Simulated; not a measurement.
A plane-wave DFT run (scalar-relativistic PAW potentials unless the input names others): input and command.

```yaml
crystal:
  lattice:
    - [2.842, 0.0, 0.0]
    - [0.0, 2.842, 0.0]
    - [0.0, 0.0, 3.809]
  atoms:
    - { symbol: Nb, position: [0.0, 0.0, 0.0] }
    - { symbol: Rh, position: [0.5, 0.5, 0.5] }
basis:
  ecutwfc: 420
kpoints:
  mp_grid: { grid: [14, 14, 12] }
hamiltonian:
  xc: pbesol
scf:
  occupations: { method: gaussian, width: 0.1 }
  max_iter: 60
output:
  forces: true
  eigenvalues: true
  stress: true
relax:
  adjacent_minimum: "off"
  f_tol: 0.005
  max_steps: 80
  cell: { stress_tol: 0.05 }
magnetization:
  spin_polarized: 2.5
```

```bash
dft run input.yaml --threads 1 --pin off --max-ram 3072MiB --backend cpu --events-out ev --progress --plain --runs-dir out
```

Task: Will this input run?

Result: The program refuses it, because of a value of the wrong type (magnetization.spin_polarized: not typed → 2.5). Without that key it is accepted.

Abridged log:
```
Error: YAML parse error: error: line 28 column 19: invalid boolean (strict mode expects true/false)
  --> <input>:28:19
   |
26 |   cell: { stress_tol: 0.05 }
27 | magnetization:
28 |   spin_polarized: 2.5
   |                   ^ invalid boolean (strict mode expects true/false)
```